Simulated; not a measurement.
Bands of ThAs$_{2}$

```
Th As
1.0
     4.08600    0.00000    0.00000
     0.00000    4.08600    0.00000
     0.00000    0.00000    8.57500
Th As
2 4
Direct
  0.50000 0.00000 0.28000
  0.00000 0.50000 0.72000
  0.00000 0.00000 0.00000
  0.50000 0.50000 0.00000
  0.50000 0.00000 0.64000
  0.00000 0.50000 0.36000
```

Atom numbers follow the list: Th1, Th2, As3, As4, As5, As6.

The cell is COD entry 9008345, as deposited and not checked against the literature; nothing was relaxed.

No spin–orbit coupling, which matters for the heavy atoms here.

These are results of an electronic-structure code, DFT, PBE, all-electron LAPW, scalar-relativistic, not measurements.

The runs use a Γ-centred 8×8×4 k mesh, Fermi–Dirac smearing of 0.08 eV, basis error target 0.5 meV/atom, no spin polarisation.

Points in fractions of the reciprocal vectors of this cell: Γ (0, 0, 0), X (0, 0.5, 0), M (0.5, 0.5, 0), Z (0, 0, 0.5), R (0, 0.5, 0.5), A (0.5, 0.5, 0.5). The path joins them by straight lines in the order Γ–X–M–Γ–Z–R–A–Z–X; legs that retrace an earlier one aren't tabulated. Energies are in eV from the Fermi level.

(1) List the levels at A between -14 and 3 eV.

(2) List the levels at X between -14 and 3 eV.

(3) List the levels at R between -14 and 3 eV.

(4) What is the band gap?

Results:

(1) -10.01 (×2), -9.83 (×2), -5.19 (×2), -2.85 (×2), -1.49 (×2), -0.90 (×2), -0.26 (×2), 2.17 (×2), 2.35 (×2), 2.62 (×2), 2.76 (×2), 2.90 (×2).

(2) -10.52 (×2), -8.97 (×2), -4.11 (×2), -2.12 (×2), -1.86 (×2), -1.13 (×2), -0.78 (×2), -0.50 (×2), 2.19 (×2), 2.57 (×2), 2.61 (×2).

(3) -10.57 (×2), -8.95 (×2), -3.70 (×2), -2.46 (×2), -2.21 (×2), -1.21 (×2), -0.94 (×2), 0.15 (×2), 2.15 (×2), 2.45 (×2), 2.76 (×2).

(4) none: bands cross the Fermi level, a metal.

The run behind this (6 atoms in its input) took 55 s (wall time) on 2 threads (processor not recorded). The program was a development build.
